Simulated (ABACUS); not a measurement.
InP in ABACUS: the effect of functional

The system is InP.

```
CELL_PARAMETERS angstrom
4.16811 0.00000 0.00000
-2.08406 3.60969 0.00000
0.00000 0.00000 6.83999
ATOMIC_POSITIONS crystal
In 0.33333 0.66667 0.00020
In 0.66667 0.33333 0.50020
P 0.33333 0.66667 0.37480
P 0.66667 0.33333 0.87480
```

Measurements of this composition are mostly on another form, of space group No. 216.

Alike in all runs:

```yaml
Program: ABACUS 3.10.1
Task: single point
Potentials_or_basis: SG15 ONCV 1.2 PBE
Cutoff: 1361 eV
Density_cutoff: 5442 eV
Basis: DZP LCAO (the cutoffs set its grid)
k_mesh: 7 × 7 × 4
Occupations: fermi-dirac, width 0.05 eV
Spin: no spin polarisation
```

Task: One run gave: gap on the mesh 0.74 eV; pressure 2.8 GPa. Which functional did it use?
A. r2SCAN
B. LDA
C. WC
D. revPBE
E. PBE

Result: E.

```csv
functional,gap on the mesh (eV),pressure (GPa)
LDA,0.58,-1.1
PBE,0.74,2.8
PBEsol,0.67,0.5
revPBE,0.80,4.0
WC,0.65,0.5
r2SCAN,0.74,-0.2
```

Caveats: the atomic orbitals were generated for these runs and aren't a published set; spin-orbit coupling is left out, which moves the levels of the heavy elements; the basis of atomic orbitals isn't converged, which shifts pressures, moduli and gaps; the potentials were made for another functional, which shifts forces and pressure (some runs).

Wall times with 4 atoms in the input: WC single point, 14 s; LDA single point, 14 s; revPBE single point, 15 s; PBE single point, 16 s; PBEsol single point, 17 s; r2SCAN single point, 48 s. They ran on 4 MPI ranks of Intel Xeon Platinum 8375C (Ice Lake). This isn't a like-for-like benchmark. The hosts were shared, so the times are rough.
